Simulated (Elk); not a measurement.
# Polar Kerr spectrum of MnSb (Fm-3m)

```
Mn Sb
1.0
     0.00000    2.79502    2.79502
     2.79502    0.00000    2.79502
     2.79502    2.79502    0.00000
Mn Sb
1 1
Cartesian
  0.0000 0.0000 0.0000
  2.7950 2.7950 2.7950
```

Geometry: a structure from the Materials Project; nothing is relaxed.

Settings: LDA, 10×10×10 k mesh, Fermi–Dirac smearing of 0.08 eV. Elk is version 11.2.3 with local patches, all-electron APW+lo. Site moments are integrated in spheres about the atoms. Seed fields start moments on Mn1↑.

Spin–orbit coupling is on, with moments along z. The ground state is converged again, to looser thresholds, on a 16×16×16 mesh, where the moments are read and the optical conductivity of independent particles is summed with a Lorentzian width of 0.4 eV and a Drude term of the same width. θ + iε = −σxy/(σxx √(1 + 4πiσxx/ω)) for light along z, polarised along x, and the spin magnetisation along +z, which has the majority spins' angular momentum along −z.

```json
{"ħω (eV)": "0.30", "rotation θ (°)": "-0.023", "ellipticity ε (°)": "+0.070", "Re σxx (10¹⁵ s⁻¹)": "9.52", "ω Im σxy (10³⁰ s⁻²)": "+0.029"}
{"ħω (eV)": "0.60", "rotation θ (°)": "-0.053", "ellipticity ε (°)": "+0.160", "Re σxx (10¹⁵ s⁻¹)": "6.01", "ω Im σxy (10³⁰ s⁻²)": "+0.102"}
{"ħω (eV)": "0.90", "rotation θ (°)": "-0.145", "ellipticity ε (°)": "+0.241", "Re σxx (10¹⁵ s⁻¹)": "4.60", "ω Im σxy (10³⁰ s⁻²)": "+0.186"}
{"ħω (eV)": "1.20", "rotation θ (°)": "-0.299", "ellipticity ε (°)": "+0.279", "Re σxx (10¹⁵ s⁻¹)": "4.09", "ω Im σxy (10³⁰ s⁻²)": "+0.272"}
{"ħω (eV)": "1.50", "rotation θ (°)": "-0.488", "ellipticity ε (°)": "+0.191", "Re σxx (10¹⁵ s⁻¹)": "4.00", "ω Im σxy (10³⁰ s⁻²)": "+0.394"}
{"ħω (eV)": "1.80", "rotation θ (°)": "-0.565", "ellipticity ε (°)": "-0.014", "Re σxx (10¹⁵ s⁻¹)": "4.15", "ω Im σxy (10³⁰ s⁻²)": "+0.509"}
{"ħω (eV)": "2.10", "rotation θ (°)": "-0.486", "ellipticity ε (°)": "-0.195", "Re σxx (10¹⁵ s⁻¹)": "4.43", "ω Im σxy (10³⁰ s⁻²)": "+0.567"}
{"ħω (eV)": "2.39", "rotation θ (°)": "-0.354", "ellipticity ε (°)": "-0.254", "Re σxx (10¹⁵ s⁻¹)": "4.79", "ω Im σxy (10³⁰ s⁻²)": "+0.552"}
{"ħω (eV)": "2.69", "rotation θ (°)": "-0.278", "ellipticity ε (°)": "-0.213", "Re σxx (10¹⁵ s⁻¹)": "4.98", "ω Im σxy (10³⁰ s⁻²)": "+0.496"}
{"ħω (eV)": "2.99", "rotation θ (°)": "-0.311", "ellipticity ε (°)": "-0.188", "Re σxx (10¹⁵ s⁻¹)": "4.95", "ω Im σxy (10³⁰ s⁻²)": "+0.557"}
{"ħω (eV)": "3.29", "rotation θ (°)": "-0.319", "ellipticity ε (°)": "-0.277", "Re σxx (10¹⁵ s⁻¹)": "4.84", "ω Im σxy (10³⁰ s⁻²)": "+0.606"}
{"ħω (eV)": "3.59", "rotation θ (°)": "-0.250", "ellipticity ε (°)": "-0.319", "Re σxx (10¹⁵ s⁻¹)": "4.62", "ω Im σxy (10³⁰ s⁻²)": "+0.461"}
{"ħω (eV)": "3.89", "rotation θ (°)": "-0.210", "ellipticity ε (°)": "-0.341", "Re σxx (10¹⁵ s⁻¹)": "4.25", "ω Im σxy (10³⁰ s⁻²)": "+0.329"}
{"ħω (eV)": "4.19", "rotation θ (°)": "-0.137", "ellipticity ε (°)": "-0.363", "Re σxx (10¹⁵ s⁻¹)": "4.01", "ω Im σxy (10³⁰ s⁻²)": "+0.179"}
{"ħω (eV)": "4.49", "rotation θ (°)": "-0.089", "ellipticity ε (°)": "-0.330", "Re σxx (10¹⁵ s⁻¹)": "3.85", "ω Im σxy (10³⁰ s⁻²)": "+0.080"}
{"ħω (eV)": "4.79", "rotation θ (°)": "-0.084", "ellipticity ε (°)": "-0.325", "Re σxx (10¹⁵ s⁻¹)": "3.60", "ω Im σxy (10³⁰ s⁻²)": "+0.031"}
{"ħω (eV)": "5.09", "rotation θ (°)": "-0.057", "ellipticity ε (°)": "-0.372", "Re σxx (10¹⁵ s⁻¹)": "3.25", "ω Im σxy (10³⁰ s⁻²)": "-0.071"}
{"ħω (eV)": "5.39", "rotation θ (°)": "+0.078", "ellipticity ε (°)": "-0.397", "Re σxx (10¹⁵ s⁻¹)": "2.90", "ω Im σxy (10³⁰ s⁻²)": "-0.266"}
{"ħω (eV)": "5.69", "rotation θ (°)": "+0.145", "ellipticity ε (°)": "-0.230", "Re σxx (10¹⁵ s⁻¹)": "2.71", "ω Im σxy (10³⁰ s⁻²)": "-0.251"}
{"ħω (eV)": "5.99", "rotation θ (°)": "+0.010", "ellipticity ε (°)": "-0.187", "Re σxx (10¹⁵ s⁻¹)": "2.68", "ω Im σxy (10³⁰ s⁻²)": "-0.050"}
{"ħω (eV)": "6.29", "rotation θ (°)": "-0.020", "ellipticity ε (°)": "-0.336", "Re σxx (10¹⁵ s⁻¹)": "2.84", "ω Im σxy (10³⁰ s⁻²)": "0.000"}
{"ħω (eV)": "6.59", "rotation θ (°)": "+0.168", "ellipticity ε (°)": "-0.450", "Re σxx (10¹⁵ s⁻¹)": "3.10", "ω Im σxy (10³⁰ s⁻²)": "-0.236"}
{"ħω (eV)": "6.88", "rotation θ (°)": "+0.380", "ellipticity ε (°)": "-0.348", "Re σxx (10¹⁵ s⁻¹)": "3.13", "ω Im σxy (10³⁰ s⁻²)": "-0.605"}
```

Q: What spin and orbital moments go with this spectrum?

A: Site moments (μB): Mn1 3.64, Sb2 -0.09. Cell moment 3.74 μB. Orbital moments in the spheres (μB, signed like the spin moments): Mn1 +0.044, Sb2 -0.002.

Elk makes no search for lower states. An unnamed-code run of the same cell ends with similar spin moments, but no second code checked the orbital moments or the optical spectrum, which moves with the basis, the empty states and the mesh. Elk adds the coupling by second variation, which makes splittings of heavy p states low. None of this fixes the real material's magnetic order: only patterns that fit the cell were computed, at zero temperature, with a functional that can overstate moments.

Run time: the Elk run behind this (2 atoms in its input) took 7 min of wall time on 2 threads of Arm Neoverse V1. Command: `OMP_NUM_THREADS=2 elk`. The host was shared with other jobs.
